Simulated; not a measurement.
## Bands of LaHg

```
CELL_PARAMETERS angstrom
3.89794 0.00000 0.00000
0.00000 3.89794 0.00000
0.00000 0.00000 3.89794
ATOMIC_POSITIONS crystal
La 0.50000 0.50000 0.50000
Hg 0.00000 0.00000 0.00000
```

Atom numbers follow the list: La1, Hg2.

The cell is the one relaxed in the Materials Project (mp-734), not relaxed further here; entries there can be hypothetical.

Spin–orbit coupling is left out, though it moves levels of the heavy atoms by tenths of an eV or more.

The calculation used DFT, PBE, all-electron LAPW, scalar-relativistic.

The runs use a Γ-centred 9×9×9 k mesh, Fermi–Dirac smearing of 0.05 eV, basis error target 1 meV/atom, no spin polarisation.

Points in fractions of the reciprocal vectors of this cell: Γ (0, 0, 0), X (0, 0.5, 0), M (0.5, 0.5, 0), R (0.5, 0.5, 0.5). The path joins them by straight lines in the order Γ–X–M–Γ–R–X–R–M; legs that retrace an earlier one aren't tabulated. Energies are in eV from the Fermi level.

(1) Is there a gap?

(2) List the levels between -8 and 1 eV at the symmetry points.

Answers

(1) none: with an odd electron count and no spin polarisation the bands can't all be full, a metal in this set-up (spin order or a larger cell could open a gap).

(2) 
Γ: -7.49 (×2), -7.10 (×3), -6.89, -0.05 (×2)
X: -7.38, -7.11 (×2), -7.06, -7.05, -4.41, -2.70, -0.15, 0.90 (×2)
M: -7.44, -7.38, -7.28 (×2), -6.79, -4.72, 0.21 (×2), 0.54
R: -7.15 (×3), -6.78 (×2), -2.76, -2.04 (×3)

Timing: the run behind this (2 atoms in its input) took 24 s of wall time on one thread of Arm Neoverse V2, with a peak memory of 0.33 GiB. The command was `dft run input.yaml --threads 1 --pin off --max-ram 2048MiB --backend cpu --events-out ev --progress --plain --runs-dir out`. The host was shared with other jobs. The program was a development build.
